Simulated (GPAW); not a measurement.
The system is BeSe.

```xyz
2
Lattice="0.0000 2.5350 2.5350 2.5350 0.0000 2.5350 2.5350 2.5350 0.0000" Properties=species:S:1:pos:R:3 pbc="T T T"
Se    3.8025    3.8025    3.8025
Be    0.0000    0.0000    0.0000
```

Base run:

| Property | Result |
| --- | --- |
| Program | GPAW 26.7.0 |
| Functional | AM05 |
| Potentials or basis | PAW data sets generated in the run's folder for this functional |
| Cutoff | 650 eV |
| Basis | pw |
| k mesh | 7 × 7 × 7 |
| Occupations | fermi-dirac, width 0.001 eV |
| Spin | no spin polarisation |

Its results: band gap on the k mesh 2.59 eV, indirect (least direct gap 4.64 eV); electronic dielectric tensor (diagonal) 5.66.

The run is repeated on the same cell with these changes: functional from AM05 to LDA; potentials or basis from PAW data sets generated in the run's folder for this functional to the program's PAW data sets (release 1.2.1) made for this functional. What comes out?

Band gap on the k mesh 2.52 eV, indirect (least direct gap 4.49 eV); electronic dielectric tensor (diagonal) 5.69.

Caveats: the long-wavelength limit can be off by a per cent or two; an odd mesh through Γ misses points on the zone boundary, where band edges often lie.

Time and hardware: of two timed runs behind this (inputs of 2 atoms), the shorter needed 97 s of wall time and the longer 1.7 min, on one thread of AMD EPYC 9B45 (Zen 5). The hosts were shared, so the times are rough.
